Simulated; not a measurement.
**CrBr2: states over the whole Brillouin zone**

Aim: solve CrBr2 self-consistently, get levels and band slopes on a dense mesh, and map the Fermi surface or, if there is a gap, the valleys at its edges.

Program: an electronic-structure code. Level of theory: DFT PBE, scalar-relativistic, plane waves, PAW; levels and slopes on a dense k mesh at the converged density. These are calculated values, not measurements.

## 1. The system as given

It takes space group C2/m (No. 12, monoclinic). Conventional cell: a = 7.489 Å, b = 3.662 Å, c = 6.507 Å, α = 90.00°, β = 96.41°, γ = 90.00°. Cr (site symmetry 2/m) is surrounded by 4 Br at 2.55 Å. Br (site symmetry m) has 2 Cr at 2.55 Å as nearest neighbours.

Structure file:

```xyz
3
Lattice="3.7447 -1.8311 0.0000 3.7447 1.8311 0.0000 -0.7268 0.0000 6.4659" Properties=species:S:1:pos:R:3 pbc="T T T"
Cr    0.0000    0.0000    0.0000
Br    4.6669    0.0000    1.5080
Br    2.0956    0.0000    4.9579
```

The structure comes from the Materials Project (structure only) and is not relaxed.

## 2. Self-consistency and the dense mesh

input.yaml

```yaml
crystal:
  lattice:
    - [3.744669, -1.831055, 0.0]
    - [3.744669, 1.831055, 0.0]
    - [-0.726847, 0.0, 6.465946]
  atoms:
    - { symbol: Cr, position: [0.0, 0.0, 0.0], spin: 3.0 }
    - { symbol: Br, position: [0.645774, 0.645774, 0.233228] }
    - { symbol: Br, position: [0.354226, 0.354226, 0.766772] }
basis:
  ecutwfc: 420
kpoints:
  mp_grid: { grid: [12, 12, 6] }
hamiltonian:
  xc: pbe
scf:
  occupations: { method: gaussian, width: 0.05 }
output:
  forces: true
  eigenvalues: true
  eigenstates:
    nscf_kmesh: { grid: [18, 18, 10] }
    top_band: c6
    de_dk: true
    localisation: true
  stress: true
  populations: true
checkpoint:
  write: ck
  compress: false
  write_wavefunctions: false
  write_every: 100000
magnetization:
  spin_polarized: true
```

Command:

```
$ dft run input.yaml --threads 1 --pin off --max-ram 3072MiB --backend cpu --events-out ev --progress --plain --runs-dir out
```

Q: Predict the outcome of this session. Wanted: gap on the dense mesh.

**Answer**, as computed:

```
             quantity    value
gap on the dense mesh  0.52 eV
```

In words: The search for the extrema did not settle, so no masses are given. The magnetic order is the one reached from the typed starting moments, not necessarily the lowest.

The gaps are Kohn-Sham values of a semilocal functional, not quasiparticle or optical gaps. Such gaps usually fall short of the measured ones.

Time and hardware: the run behind this (3 atoms in its input) took 3.6 min (wall time) on one thread of Arm Neoverse V1, with a peak memory of 1.5 GiB. The host was shared with other jobs. The program was a development build.
